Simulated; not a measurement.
Crystal: SnPt.

```
CELL_PARAMETERS angstrom
4.10140 0.00000 0.00000
-2.05070 3.55192 0.00000
0.00000 0.00000 5.44050
ATOMIC_POSITIONS crystal
Pt 0.00000 0.00000 0.50000
Pt 0.00000 0.00000 0.00000
Sn 0.66667 0.33333 0.75000
Sn 0.33333 0.66667 0.25000
```

Base run:

| Property | Result |
| --- | --- |
| Program | unnamed code |
| Functional | PBEsol |
| Potentials or basis | all-electron PAW datasets made for the crystal |
| Cutoff | 280 eV |
| Density cutoff | 1120 eV |
| k mesh | 8 × 8 × 5 |
| Occupations | fermi-dirac, width 0.05 eV |
| Spin | no spin polarisation |

Its results: pressure 1.6 GPa.

Q: After a change of settings the same cell gave: pressure 15.2 GPa. Which change was it?
A. potentials or basis from all-electron PAW datasets made for the crystal to all-electron LAPW, scalar-relativistic; cutoff from 280 eV to 262 eV; density cutoff from 1120 eV to 1049 eV
B. potentials or basis from all-electron PAW datasets made for the crystal to all-electron LAPW, non-relativistic; cutoff from 280 eV to 262 eV; density cutoff from 1120 eV to 1048 eV
C. potentials or basis from all-electron PAW datasets made for the crystal to all-electron LAPW, scalar-relativistic; cutoff from 280 eV to 262 eV; density cutoff from 1120 eV to 1049 eV; k mesh from 8 × 8 × 5 to 6 × 6 × 4
D. functional from PBEsol to LDA; potentials or basis from all-electron PAW datasets made for the crystal to all-electron LAPW, scalar-relativistic; cutoff from 280 eV to 262 eV; density cutoff from 1120 eV to 1049 eV

A: B.

Caveats: relativity is left out, which matters for the heavier elements (some runs).

Not every run made on this cell is shown here.

Wall time of the runs with 4 atoms in the input: PBEsol single point, 22 s on 2 threads of AMD EPYC 7R13 (Zen 3); LDA band structure, 31 s on 2 threads of Arm Neoverse V2; PBEsol band structure (5 runs), 20 to 34 s each on 2 threads of Arm Neoverse V2. Launch command: `dft run input.yaml --threads 2 --pin off --max-ram 8192MiB --backend cpu --events-out ev --progress --plain --runs-dir out`. Each time covers all that its run computed. The hosts were shared with other jobs. The program was a development build.
